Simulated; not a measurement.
**Axial (c/a) deformation path in AlAs**

Method: DFT LDA, scalar-relativistic, plane waves, PAW. Settings: plane waves to 420 eV, k-mesh 12×12×6 (Γ-centred), Gaussian smearing 0.05 eV. No spin polarisation. Energies are free energies at this smearing, counted from the undisturbed cell; pressure is positive in compression.

Reference structure (as given, not relaxed at this level; it stands at -1.7 GPa; this wurtzite form isn't the usual structure):

```
Al As
1.0
     4.00239    0.00000    0.00000
    -2.00120    3.46617    0.00000
     0.00000    0.00000    6.57780
Al As
2 2
Cartesian
  0.0000 2.3108 0.0045
  2.0012 1.1554 3.2934
  0.0000 2.3108 2.4688
  2.0012 1.1554 5.7577
```

At fixed volume and fractional coordinates, lengths along (0.000, 0.000, 1.000) are scaled against those across it; ρ is that ratio over its starting value.

| ρ | ΔE (meV/atom) |
| --- | --- |
| 0.800 | 439.3 |
| 0.850 | 221.7 |
| 0.920 | 54.4 |
| 0.960 | 12.6 |
| 1.000 | 0.0 |
| 1.050 | 16.4 |
| 1.100 | 59.9 |
| 1.200 | 202.0 |
| 1.300 | 387.1 |

(1) Predict the pressure (GPa) at each point.

Results:

(1)
```tsv
ρ	pressure (GPa)
0.800	4.7
0.850	1.6
0.920	-0.8
0.960	-1.5
1.000	-1.7
1.050	-1.4
1.100	-0.8
1.200	1.4
1.300	4.3
```

Cost: 9 runs of about 3.3 core-minutes in all, on Intel Xeon Processor @ 2.50GHz (Skylake/Cascade Lake) (shared hosts).